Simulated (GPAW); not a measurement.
Input of a GPAW 26.7.0 run:

File run.py:

```python
import numpy as np
from ase.dft.bandgap import bandgap
from ase.io import read, write
from gpaw import GPAW, PW, setup_paths
from gpaw.response.df import DielectricFunction

setup_paths.insert(0, '.')

atoms = read('Cu2O.xyz')

calc = GPAW(mode=PW(650),
            xc='PBEsol',
            kpts={'size': (5, 5, 5), 'gamma': True},
            occupations={'name': 'fermi-dirac', 'width': 0.001},
            nbands=51,
            convergence={'density': 1e-06},
            maxiter=150,
            txt='gpaw.txt')
atoms.calc = calc
energy = atoms.get_potential_energy()
calc.write('gs.gpw')
write('result.traj', atoms)
print(f'Energy: {energy:.6f} eV')
print('Fermi level:', round(calc.get_fermi_level(), 4), 'eV')
print(f'Gap: {bandgap(calc)[0]:.4f} eV, direct: {bandgap(calc, direct=True)[0]:.4f} eV')

for size in [(9, 9, 9)]:
    name = 'x'.join(str(n) for n in size)
    dense = calc.fixed_density(kpts={'size': size, 'gamma': True},
                               nbands=82, convergence={'bands': 76, 'eigenstates': 1e-7},
                               update_fermi_level=True, txt=f'dense-{name}.txt')
    dense.write(f'{name}.gpw', mode='all')
    df = DielectricFunction(f'{name}.gpw', frequencies=np.array([0.0]), hilbert=False, eta=0.001,
                            ecut=80, nbands=76, intraband=False, txt=f'df-{name}.txt')
    for xc in ['RPA']:
        for direction in ['x', 'y', 'z', [0, 1, 1], [1, 0, 1], [1, 1, 0]]:
            e0, e = df.get_macroscopic_dielectric_constant(xc=xc, direction=direction)
            print(f'{name} {xc} {direction}: {e0:.4f} without, {e:.4f} with local fields')
```

Cu2O.xyz

```xyz
6
Lattice="4.2600000000 0.0000000000 0.0000000000 0.0000000000 4.2600000000 0.0000000000 0.0000000000 0.0000000000 4.2600000000" Properties=species:S:1:pos:R:3 pbc="T T T"
Cu     3.1950000000      1.0650000000      3.1950000000
Cu     3.1950000000      3.1950000000      1.0650000000
Cu     1.0650000000      3.1950000000      3.1950000000
Cu     1.0650000000      1.0650000000      1.0650000000
O      2.1300000000      2.1300000000      2.1300000000
O      0.0000000000      0.0000000000      0.0000000000
```

Potentials or basis: PAW data sets generated in the run's folder for this functional, pw.

The run is started by

```bash
$ gpaw-setup -f PBEsol Cu O
$ OMP_NUM_THREADS=1 python run.py
```

(1) What does it give for the electronic dielectric tensor (diagonal)?

(2) Predict the band gap on the k mesh.

Results:

(1) 9.14.

(2) 0.51 eV, direct.

Caveat: the gap is small at this level, which inflates the dielectric constant; the long-wavelength limit can be off by several per cent where d states take part; an odd mesh through Γ misses points on the zone boundary, where band edges often lie.

The gap isn't set beside the measured one, since this odd mesh misses points on the zone boundary.

The GPAW run behind this (6 atoms in its input) needed 4.8 min of wall time on one thread of Arm Neoverse V2. The host was shared, so the time is rough.
